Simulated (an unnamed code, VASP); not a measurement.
## Cross-check of B26P27 (V_B) between VASP and the unnamed code

Aim: how closely do two programs agree when they are given the same cell, functional and k mesh? Of the first pair: The structure shown is the start of the unnamed-code relaxation below; VASP solves that cell, so the two are compared at the walk's first step.

Program: the unnamed code. Level of theory: plane waves, with VASP 6.6.1 beside it; r2SCAN. Results are calculated unless marked as measured.

## (1) The starting structure

The cell holds 53 atoms: 26 B and 27 P. Its edges and angles: a = 9.623 Å, b = 9.623 Å, c = 9.623 Å, α = 60.0°, β = 60.0°, γ = 60.0°. It derives from BP (BP (F-43m)). Nearest the centre at fractional (0.667, 0.333, 0.667): P37 at 1.94 Å, P46 at 1.96 Å, P38 at 1.98 Å, P40 at 1.98 Å, B6 at 3.16 Å, B26 at 3.17 Å, B5 at 3.18 Å, B15 at 3.18 Å.

## (2) the unnamed code: relaxation, r2SCAN

The unnamed code runs on its PAW soft_1 files.

The two programs are compared at the cell with which this relaxation starts, whose forces are those of its first step.

input.yaml reads:

```yaml
crystal:
  lattice:
    - [0.0, 6.80455623, 6.80455623]
    - [6.80455623, 0.0, 6.80455623]
    - [6.80455623, 6.80455623, 0.0]
  atoms:
    - { symbol: B, position: [0.0, 0.0, 0.0] }
    - { symbol: P, position: [0.25, 0.25, 0.25] }
    - { symbol: B, position: [0.0, 0.0, 0.33333333] }
    - { symbol: P, position: [0.25, 0.25, 0.58333333] }
    - { symbol: B, position: [0.0, 0.0, 0.66666667] }
    - { symbol: P, position: [0.25, 0.25, 0.91666667] }
    - { symbol: B, position: [0.0, 0.33333333, 0.0] }
    - { symbol: P, position: [0.25, 0.58333333, 0.25] }
    - { symbol: B, position: [0.0, 0.33333333, 0.33333333] }
    - { symbol: P, position: [0.25, 0.58333333, 0.58333333] }
    - { symbol: B, position: [0.0, 0.33333333, 0.66666667] }
    - { symbol: P, position: [0.25, 0.58333333, 0.91666667] }
    - { symbol: B, position: [0.0, 0.66666667, 0.0] }
    - { symbol: P, position: [0.25, 0.91666667, 0.25] }
    - { symbol: B, position: [0.0, 0.66666667, 0.33333333] }
    - { symbol: P, position: [0.25, 0.91666667, 0.58333333] }
    - { symbol: B, position: [0.0, 0.66666667, 0.66666667] }
    - { symbol: P, position: [0.25, 0.91666667, 0.91666667] }
    - { symbol: B, position: [0.33333333, 0.0, 0.0] }
    - { symbol: P, position: [0.58333333, 0.25, 0.25] }
    - { symbol: B, position: [0.33333333, 0.0, 0.33333333] }
    - { symbol: P, position: [0.58333333, 0.25, 0.58333333] }
    - { symbol: B, position: [0.33333333, 0.0, 0.66666667] }
    - { symbol: P, position: [0.58333333, 0.25, 0.91666667] }
    - { symbol: B, position: [0.33333333, 0.33333333, 0.0] }
    - { symbol: P, position: [0.58333333, 0.58333333, 0.25] }
    - { symbol: B, position: [0.33333333, 0.33333333, 0.33333333] }
    - { symbol: P, position: [0.58333333, 0.58333333, 0.58333333] }
    - { symbol: B, position: [0.33333333, 0.33333333, 0.66666667] }
    - { symbol: P, position: [0.58333333, 0.58333333, 0.91666667] }
    - { symbol: B, position: [0.33333333, 0.66666667, 0.0] }
    - { symbol: P, position: [0.58333333, 0.91666667, 0.25] }
    - { symbol: B, position: [0.33333333, 0.66666667, 0.33333333] }
    - { symbol: P, position: [0.58333333, 0.91666667, 0.58333333] }
    - { symbol: B, position: [0.33333333, 0.66666667, 0.66666667] }
    - { symbol: P, position: [0.58333333, 0.91666667, 0.91666667] }
    - { symbol: B, position: [0.66666667, 0.0, 0.0] }
    - { symbol: P, position: [0.91666667, 0.25, 0.25] }
    - { symbol: B, position: [0.66666667, 0.0, 0.33333333] }
    - { symbol: P, position: [0.91666667, 0.25, 0.58333333] }
    - { symbol: B, position: [0.66666667, 0.0, 0.66666667] }
    - { symbol: P, position: [0.91666667, 0.25, 0.91666667] }
    - { symbol: B, position: [0.66666667, 0.33333333, 0.0] }
    - { symbol: P, position: [0.91666667, 0.58333333, 0.25] }
    - { symbol: B, position: [0.66666667, 0.33333333, 0.33333333] }
    - { symbol: P, position: [0.91666667, 0.58333333, 0.58333333] }
    - { symbol: P, position: [0.91666667, 0.58333333, 0.91666667] }
    - { symbol: B, position: [0.66666667, 0.66666667, 0.0] }
    - { symbol: P, position: [0.91666667, 0.91666667, 0.25] }
    - { symbol: B, position: [0.66666667, 0.66666667, 0.33333333] }
    - { symbol: P, position: [0.91666667, 0.91666667, 0.58333333] }
    - { symbol: B, position: [0.66666667, 0.66666667, 0.66666667] }
    - { symbol: P, position: [0.91666667, 0.91666667, 0.91666667] }
  host:
    repeats: [3, 3, 3]
    atoms:
      - { symbol: B, position: [0.0, 0.0, 0.0] }
      - { symbol: P, position: [0.75, 0.75, 0.75] }
basis:
  ecutwfc: 500
  xc_grid: 2
hamiltonian:
  xc: r2scan
  pseudopotentials: { kind: paw, paw: { folder: soft_1 } }
kpoints:
  mp_grid: { grid: [2, 2, 2], shift: [0.5, 0.5, 0.5] }
magnetization:
  spin_polarized: true
  initial_magnetization: 1
  spin_locking: { lock_magnetization: hard }
scf:
  occupations: { method: fixed }
  max_iter: 80
output:
  forces: true
  charged_corrections:
    epsilon: 9.31
    static_epsilon: 9.42
    defect_position: [0.666667, 0.333333, 0.666667]
relax:
  f_tol: 0.02
  max_steps: 80
  random_displacement: { amplitude: 0.05, seed: 2558 }
checkpoint:
  write: "../q0_M1.relax.run"
  compress: false
  write_wavefunctions: true
  write_every: 100000
```

Started as:

```
dft run input.yaml --threads 4 --pin off --max-ram 7536MiB --backend cpu --events-out ev --progress --plain --runs-dir out
```

Numbers of over 12 decimals in the logs are rounded to 6 here.

What it wrote:

```text
Warning: This run holds its total moment fixed (magnetization.spin_locking.lock_magnetization: hard) and mixes its density by anderson or broyden (scf.mixing.algorithm, typed or taken by auto). Slabs with a fixed moment have converged under broyden above another state at the same moment, at the default mixing steps and at smaller ones, and under scf.lower_state_search: standard, light or off a state that such a mixer [...]
Engine: dft, aarch64-unknown-linux-gnu
Pseudopotentials: kind: paw
Pseudopotential: B, paw, valence charge 3, recommended cutoff 500 eV (meta_gga), soft_1/B.paw
Pseudopotential: P, paw, valence charge 5, recommended cutoff 500 eV (meta_gga), soft_1/P.paw
Functional definition: r2SCAN
  parameter k0 = 0.174
  parameter k1 = 0.065
  parameter a1 = 4.9479
  exchange = r2scan_x(k0 = k0, k1 = k1, a1 = a1)
  correlation = r2scan_c
Crystal: 53 atoms, lattice volume = 630.129 Å³
Basis set: ecut = 500 eV, 16049 PW (Γ), exchange–correlation on 144×144×144 points (8 copies of the dense FFT grid, shifted against one another)
Bands: 160, of which v1, the nominal top of the filled ones, is band 107 counted from 1 (106 counted from 0)
Symmetry: 1 space group operations
k-points: 4 of 8 (time reversal used)
Non-local potential: B, projectors of the file, l = 0: 2, l = 1: 2, l = 2: 1
Non-local potential: P, projectors of the file, l = 0: 2, l = 1: 2, l = 2: 1
PAW form: soft (Blöchl's): semilocal exchange-correlation on the pseudo side does not see the compensation charge
PAW frozen core: B, regenerated for the run's functional (the file was generated under x = pbe(κ = 0.804, μ = 0.219515), c = pbe(β = 0.066725))
PAW frozen core: P, regenerated for the run's functional (the file was generated under x = pbe(κ = 0.804, μ = 0.219515), c = pbe(β = 0.066725))
PAW one-centre angular grid: B, 302 points (default); XC on 223 of its mesh's 2233 points in the sphere
PAW one-centre angular grid: P, 302 points (default); XC on 160 Gauss nodes
Initial density: superposition of atomic densities (chi_scale 0.1, normalization cell)
Starting moments: Σ|m| = 1 μB on 53 of 53 sites
Initial wavefunctions: pseudopotential atomic-orbital guess
Functional: x = r2scan, c = r2scan; τ floored in thin density (d = 2e-4 eV/Å³)
SCF iter   1: F=—  HF=-24598.145139 eV  |F-HF|=—  |Δ(HF+E_count)|=         —  Δρ=4.20e-2 (↑4.16e-2 ↓4.20e-2)  dr2=4.82e1  dr2_τ=1.38e0  dr2_m=3.77e-2  M=1.000 μB ∫|m|=1.004 μB  β_m=1.20  ethr=3.10e-3  ⟨swp⟩=5.1  Hψ=4646  notcnv=0  defer=400
preconditioner: auto → Resta (q_TF=auto, 2.277 Å⁻¹)  ε∞=4.5  [insulator: Δε(μ)=0.164 eV  Ē_g=11.578 eV  n_scr=136 (ndim 8)  ℏωp=21.6 eV  f_vac=0.000  ε∞_Penn≈4.5]
spin=Collinear: Resta preconditioning applied to the charge; magnetization (m = ρ↑ − ρ↓) channel mixes plain (no charge-response kernel on spin).
SCF iter   2: F=—  HF=-24591.742235 eV  |F-HF|=—  |Δ(HF+E_count)|=    6.40e0  Δρ=2.88e-2 (↑2.87e-2 ↓2.88e-2)  dr2=2.14e1  dr2_τ=4.52e-2  dr2_m=1.34e-3  M=1.000 μB ∫|m|=1.061 μB  β_m=1.20  ethr=3.10e-3  ⟨swp⟩=2.1  Hψ=1999  notcnv=0  defer=408  κ⁻¹=1.0e0(r=1)
SCF iter   3: F=—  HF=-24588.554024 eV  |F-HF|=—  |Δ(HF+E_count)|=    3.19e0  Δρ=1.02e-2 (↑1.02e-2 ↓1.02e-2)  dr2=2.43e0  dr2_τ=9.36e-3  dr2_m=7.96e-4  M=1.000 μB ∫|m|=1.135 μB  β_m=1.20  ethr=3.10e-3  ⟨swp⟩=3.0  Hψ=1796  notcnv=0  defer=408  κ⁻¹=6.2e-2(r=2)
SCF iter   4: F=—  HF=-24588.484702 eV  |F-HF|=—  |Δ(HF+E_count)|=   6.93e-2  Δρ=5.24e-3 (↑5.22e-3 ↓5.24e-3)  dr2=7.35e-1  dr2_τ=2.17e-3  dr2_m=1.13e-4  M=1.000 μB ∫|m|=1.123 μB  β_m=1.20  ethr=1.14e-3  ⟨swp⟩=2.0  Hψ=1360  notcnv=0  defer=412  κ⁻¹=7.6e-3(r=3)
SCF iter   5: F=—  HF=-24588.461024 eV  |F-HF|=—  |Δ(HF+E_count)|=   2.37e-2  Δρ=1.04e-3 (↑1.04e-3 ↓1.04e-3)  dr2=2.66e-2  dr2_τ=5.37e-4  dr2_m=1.95e-4  M=1.000 μB ∫|m|=1.092 μB  β_m=1.20  ethr=3.45e-4  ⟨swp⟩=3.2  Hψ=2164  notcnv=0  defer=412  κ⁻¹=1.8e-4(r=4)
SCF iter   6: F=—  HF=-24588.463757 eV  |F-HF|=—  |Δ(HF+E_count)|=   2.73e-3  Δρ=6.87e-4 (↑6.87e-4 ↓6.87e-4)  dr2=8.38e-3  dr2_τ=9.02e-5  dr2_m=3.45e-5  M=1.000 μB ∫|m|=1.106 μB  β_m=1.20  ethr=1.25e-5  ⟨swp⟩=3.0  Hψ=1320  notcnv=0  defer=412  κ⁻¹=1.3e-4(r=5)
SCF iter   7: F=—  HF=-24588.467029 eV  |F-HF|=—  |Δ(HF+E_count)|=   3.27e-3  Δρ=3.33e-4 (↑3.33e-4 ↓3.32e-4)  dr2=1.42e-3  dr2_τ=3.40e-5  dr2_m=5.10e-6  M=1.000 μB ∫|m|=1.104 μB  β_m=1.20  ethr=3.94e-6  ⟨swp⟩=3.0  Hψ=2148  notcnv=0  defer=412  κ⁻¹=2.2e-5(r=6)
[...]
k-point 2 ↑: bands = [... 103 lower, 7.8057, 8.2136, 8.4467, 9.2137, 9.5330, 10.8684, 11.6864, 11.8182, ... 49 higher]
  k-point 3 ↓: bands = [... 103 lower, 7.9217, 8.2323, 8.5896, 9.7429, 9.7584, 10.8921, 11.7085, 11.8304, ... 49 higher]
--- Relaxed structure (5 steps of the walk, 4 accepted, 0 SCFs on fresh bases) ---
  F+E_penalty+E_count = -24589.87420477 eV   max|allowed force component| = 6.237e-3 eV/Å
  atoms:
    - { symbol: B, position: [0.000211052, 0.000164978, -0.000152063] }
    - { symbol: P, position: [0.251185, 0.249464, 0.250296] }
    - { symbol: B, position: [9.790709165908749e-6, 0.000279775, 0.333400] }
    - { symbol: P, position: [0.250710, 0.249985, 0.583103] }
    - { symbol: B, position: [-0.00264144, 0.00158354, 0.667390] }
    - { symbol: P, position: [0.250651, 0.249993, 0.915997] }
    - { symbol: B, position: [0.000462113, 0.333178, 0.000217448] }
    - { symbol: P, position: [0.250239, 0.583610, 0.249695] }
    - { symbol: B, position: [-0.00271804, 0.334214, 0.334815] }
    - { symbol: P, position: [0.250576, 0.582952, 0.583081] }
    - { symbol: B, position: [-0.000422285, 0.333612, 0.666778] }
    - { symbol: P, position: [0.250736, 0.583221, 0.916320] }
    - { symbol: B, position: [0.000618779, 0.666586, -0.000223285] }
    - { symbol: P, position: [0.250083, 0.916687, 0.249776] }
    - { symbol: B, position: [0.000171485, 0.666712, 0.333304] }
    - { symbol: P, position: [0.251139, 0.917201, 0.582609] }
    - { symbol: B, position: [0.000390073, 0.667100, 0.666287] }
    - { symbol: P, position: [0.250267, 0.916596, 0.916710] }
    - { symbol: B, position: [0.333702, 0.000127109, -0.00026429] }
    - { symbol: P, position: [0.583766, 0.250105, 0.249933] }
    - { symbol: B, position: [0.333500, -9.810664827980542e-5, 0.333025] }
    - { symbol: P, position: [0.581741, 0.249121, 0.582047] }
    - { symbol: B, position: [0.333659, 6.583078495309147e-5, 0.666501] }
    - { symbol: P, position: [0.584031, 0.248548, 0.919864] }
    - { symbol: B, position: [0.334974, 0.333766, -0.00264626] }
    - { symbol: P, position: [0.583573, 0.582994, 0.250036] }
    - { symbol: B, position: [0.333653, 0.333389, 0.333170] }
    - { symbol: P, position: [0.583714, 0.587000, 0.581612] }
    - { symbol: B, position: [0.333876, 0.333106, 0.666153] }
    - { symbol: P, position: [0.583687, 0.583261, 0.916334] }
    - { symbol: B, position: [0.333883, 0.666540, -0.00037011] }
    - { symbol: P, position: [0.583432, 0.917120, 0.250240] }
    - { symbol: B, position: [0.333677, 0.666655, 0.333213] }
    - { symbol: P, position: [0.583759, 0.916861, 0.583255] }
    - { symbol: B, position: [0.334821, 0.664392, 0.666847] }
    - { symbol: P, position: [0.583592, 0.916996, 0.916063] }
    - { symbol: B, position: [0.667331, 0.000647198, -0.00160711] }
    - { symbol: P, position: [0.916169, 0.250105, 0.250479] }
    - { symbol: B, position: [0.666709, 0.000167967, 0.333305] }
    - { symbol: P, position: [0.921125, 0.249639, 0.583006] }
    - { symbol: B, position: [0.666261, 0.00099272, 0.666193] }
    - { symbol: P, position: [0.917117, 0.249968, 0.916831] }
    - { symbol: B, position: [0.666986, 0.333180, -0.000853949] }
    - { symbol: P, position: [0.917022, 0.583644, 0.249726] }
    - { symbol: B, position: [0.666253, 0.333105, 0.333975] }
    - { symbol: P, position: [0.917036, 0.583677, 0.583096] }
    - { symbol: P, position: [0.916969, 0.583416, 0.916530] }
    - { symbol: B, position: [0.666708, 0.666811, -0.000137908] }
    - { symbol: P, position: [0.917018, 0.916771, 0.249910] }
    - { symbol: B, position: [0.667282, 0.665291, 0.333724] }
    - { symbol: P, position: [0.916168, 0.917365, 0.583225] }
    - { symbol: B, position: [0.666925, 0.666043, 0.666269] }
    - { symbol: P, position: [0.917082, 0.916505, 0.916826] }
```

The job ended after 5.6 min (4 threads of Arm Neoverse V1, shared host; peak memory 3.5 GiB).

## (3) VASP: single point, r2SCAN, start cell, pair 1

The same cell, functional and mesh now go to VASP, with its own data sets.

Lines of VASP's logs that name or quote its potential files are left out.

INCAR reads:

```
SYSTEM = B26P27
PREC = Accurate
ENCUT = 460
EDIFF = 1E-06
NELM = 200
ISMEAR = 0
SIGMA = 0.01
LREAL = Auto
ALGO = Normal
METAGGA = R2SCAN
LASPH = .TRUE.
NBANDS = 144
ISPIN = 2
MAGMOM = -0 -0 0 0 0 0.01 0 -0 0 -0 -0 -0 -0 -0 0.01 -0 -0 -0 0.01 -0 0.01 0.01 0.01 -0 0.01 0.01 0.01 0.01 0 0 0 0 0 0.01 0 0.02 0.13 0.06 0 0.06 0 0.01 0.02 0 0 0 -0 0 -0 0 0 0 0
LORBIT = 11
LWAVE = .FALSE.
LCHARG = .FALSE.
ISIF = 2
ISYM = 0
NUPDOWN = 1
GGA_COMPAT = .FALSE.
LMIXTAU = .TRUE.
KPAR = 4
```

POSCAR reads:

```
B26P27
1.0
    0.0000000000      6.8045562257      6.8045562257
    6.8045562257      0.0000000000      6.8045562257
    6.8045562257      6.8045562257      0.0000000000
B P
26 27
Direct
    0.9938587472      0.0016460295      0.0009313613
    0.0043485569      0.9949730741      0.3314834833
    0.0038257454      0.0029857201      0.6613576772
    0.9957931864      0.3314119871      0.0004346353
    0.9948666013      0.3384819559      0.3340782888
    0.9943890536      0.3362416187      0.6657376102
    0.9990490930      0.6612476039      0.0044952968
    0.0024629086      0.6688659553      0.3350161163
    0.9953386380      0.6683621017      0.6716845814
    0.3281712908      0.9982507309      0.0030059271
    0.3315007511      0.9949333213      0.3375459654
    0.3381632723      0.0022505509      0.6636426903
    0.3326331542      0.3356160085      0.0040584572
    0.3283556526      0.3359145584      0.3376685303
    0.3381609944      0.3342865316      0.6612199754
    0.3325756192      0.6699298747      0.0031988126
    0.3389941127      0.6662066341      0.3327594666
    0.3355946992      0.6641422086      0.6621899872
    0.6699982848      0.9975613399      0.9952787516
    0.6609461882      0.0003101598      0.3342305397
    0.6608142178      0.9996172418      0.6695036897
    0.6687173049      0.3270037643      0.0016053214
    0.6653894611      0.3280992802      0.3352164233
    0.6632353162      0.6723747807      0.9969848144
    0.6635649483      0.6697862210      0.3374862260
    0.6685668909      0.6604073581      0.6697693206
    0.2551406649      0.2448409484      0.2506987882
    0.2538637999      0.2530856448      0.5782160319
    0.2464955016      0.2504782742      0.9224753668
    0.2526878231      0.5861511563      0.2438067149
    0.2478881714      0.5882683407      0.5851770296
    0.2481634281      0.5839444731      0.9123046080
    0.2510855144      0.9191575898      0.2437276503
    0.2548678330      0.9134406850      0.5855572895
    0.2520196679      0.9175422750      0.9104778908
    0.5788751491      0.2543474464      0.2528133273
    0.5895237495      0.2492245554      0.5810777909
    0.5882102179      0.2449713758      0.9183094816
    0.5858038890      0.5844045325      0.2527275024
    0.5877419287      0.5849949457      0.5777123253
    0.5777024790      0.5857501750      0.9206485761
    0.5877674998      0.9109328800      0.2500972795
    0.5813918452      0.9221435303      0.5789218825
    0.5864656515      0.9202087972      0.9111660326
    0.9211606594      0.2484584511      0.2522022661
    0.9166449351      0.2559620264      0.5809967423
    0.9182808243      0.2442171752      0.9209025970
    0.9175279464      0.5866616966      0.2438187657
    0.9221849731      0.5804271975      0.5796102448
    0.9208208136      0.5839037651      0.9178576520
    0.9113887511      0.9177574250      0.2492491713
    0.9133841788      0.9126502587      0.5874572665
    0.9224654469      0.9155865266      0.9163157439
```

KPOINTS reads:

```
Points of the shifted mesh
8
Reciprocal
 0.2500000000  0.2500000000  0.2500000000 1
 0.2500000000  0.2500000000  0.7500000000 1
 0.2500000000  0.7500000000  0.2500000000 1
 0.2500000000  0.7500000000  0.7500000000 1
 0.7500000000  0.2500000000  0.2500000000 1
 0.7500000000  0.2500000000  0.7500000000 1
 0.7500000000  0.7500000000  0.2500000000 1
 0.7500000000  0.7500000000  0.7500000000 1
```

The projector-augmented-wave data sets are B and P (PBE family, release 64).

Started as:

```
mpirun -np 8 vasp_std
```

What it wrote:

```text
[banner, memory and clock lines left out]
running    8 mpi-ranks, on    1 nodes
[...]
|                                                                             |
|           W    W    AA    RRRRR   N    N  II  N    N   GGGG   !!!           |
|           W    W   A  A   R    R  NN   N  II  NN   N  G    G  !!!           |
|           W    W  A    A  R    R  N N  N  II  N N  N  G       !!!           |
|           W WW W  AAAAAA  RRRRR   N  N N  II  N  N N  G  GGG   !            |
|           WW  WW  A    A  R   R   N   NN  II  N   NN  G    G                |
|           W    W  A    A  R    R  N    N  II  N    N   GGGG   !!!           |
|                                                                             |
|     For optimal performance we recommend to set                             |
|       NCORE = 2 up to number-of-cores-per-socket                            |
|     NCORE specifies how many cores store one orbital (NPAR=cpu/NCORE).      |
|     This setting can greatly improve the performance of VASP for DFT.       |
[...]
|                                                                             |
|     You enforced a specific xc type in the INCAR file but a different       |
|     [... a line on the potential file left out ...]
|     I HOPE YOU KNOW WHAT YOU ARE DOING!                                     |
|                                                                             |

 LDA part: xc-table for (None), standard interpolation
 POSCAR, INCAR and KPOINTS ok, starting setup
[...]
entering main loop
       N       E                     dE             d eps       ncg     rms          rms(c)
DAV:   1     0.521742320911E+03    0.52174E+03   -0.89928E+04  4608   0.123E+03
DAV:   2    -0.439542115977E+03   -0.96128E+03   -0.91056E+03  5568   0.221E+02
DAV:   3    -0.502831964003E+03   -0.63290E+02   -0.62250E+02  5688   0.535E+01
DAV:   4    -0.504251350205E+03   -0.14194E+01   -0.14085E+01  5736   0.855E+00
[...]
DAV:  16    -0.454508270050E+03   -0.37866E-04   -0.52339E-05  5184   0.175E-02    0.105E-02
DAV:  17    -0.454508283796E+03   -0.13746E-04   -0.76206E-06  5392   0.102E-02    0.823E-03
DAV:  18    -0.454508283277E+03    0.51870E-06   -0.97906E-07  3128   0.313E-03
   1 F= -.45450828E+03 E0= -.45450828E+03  d E =-.108129E-29  mag=     1.0000
```

OUTCAR, selected parts (step 3):

```text
  FREE ENERGIE OF THE ION-ELECTRON SYSTEM (eV)
  ---------------------------------------------------
  free  energy   TOTEN  =      -454.5082832770 eV

  energy  without entropy=     -454.5082832770  energy(sigma->0) =     -454.50828328

 magnetization (x)
# of ion       s       p       d       tot
------------------------------------------
    1        0.000  -0.000   0.000   0.000
    2       -0.000  -0.000   0.000  -0.000
    3        0.001   0.001   0.000   0.002
    4        0.000  -0.000   0.000  -0.000
    5        0.000   0.001   0.000   0.001
    6        0.002   0.010   0.000   0.012
    7        0.000   0.001   0.000   0.001
    8        0.000  -0.000   0.000  -0.000
    9        0.000   0.000   0.000   0.000
   10       -0.000  -0.001   0.000  -0.001
   11       -0.000  -0.001   0.000  -0.001
   12       -0.000  -0.001   0.000  -0.002
   13       -0.000  -0.001   0.000  -0.002
[...]
--------------------------------------------------
tot          0.074   0.509   0.000   0.583

[... 1 further part left out ...]
```

The run ends at a pressure of -0.24 GPa, with forces up to 1.9 eV/Å.

(Continued in part 2 of 2.)

[Lines on the potential files, build, host, timing and source positions are cut from VASP's logs without a mark.]

[Logs are printed without paths, hosts, clocks, repeated set-up lines and the standing remarks that a program may print on its own settings, such as how far it seeks lower states.]

[Hosts, paths, dates, database ids (printed as entryN), source tags and the programs' standing remarks are cut or masked in the printed files.]

[VASP runs that did not converge can be left out without a line of their own.]
